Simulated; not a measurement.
# MgSc₂S₄, one structure, two calculations

Cell: a computed structure from the Materials Project (it need not be an observed phase), taken as it stands.

Space group Fd-3m:1 (No. 227); a = 10.6707 Å.

| site | Wyckoff | site symmetry | x | y | z |
| --- | --- | --- | --- | --- | --- |
| Mg | 8b | -43m | 0.0000 | 0.0000 | 0.5000 |
| Sc | 16c | .-3m | 0.6250 | 0.6250 | 0.1250 |
| S | 32e | .3m | 0.3827 | 0.6173 | 0.1173 |

One atom of each set is listed; the run and its k-mesh use a cell of 14 atoms with edges of 7.55, 7.55, 7.55 Å.

First run. Level of theory: DFT, PBE, plane waves and PAW, scalar-relativistic, 420 eV cutoff, Γ-centred 5×5×5 k-points, Fermi–Dirac smearing 0.02 eV.

| site | V_zz (10²¹ V/m²) | η |
| --- | --- | --- |
| Sc | 0.099 | 0.00 |
| S | 1.95 | 0.00 |

Second run. The same atoms and settings, except that the functional is r2SCAN and the cutoff is 500 eV.

Problem. What does the second run give?

Solution. 

```
site   V_zz     η  change of V_zz
  Sc  0.041  0.00           -0.06
   S   1.68  0.00           -0.27
```

The largest change of V_zz is on S, from 1.95 to 1.68. In per cent, |V_zz| changes by -14 on S (all sites that start above 0.5). Sites without a gradient aren't listed.

Timing: of two timed runs behind this (inputs of 14 atoms), the shorter took 19 s of wall time and the longer 35 s, on one thread of Arm Neoverse V2. Launch command: `dft run input.yaml --threads 1 --pin off --max-ram 2560MiB --backend cpu --events-out ev --progress --plain --runs-dir out`. The hosts were shared with other jobs. The program was a development build.
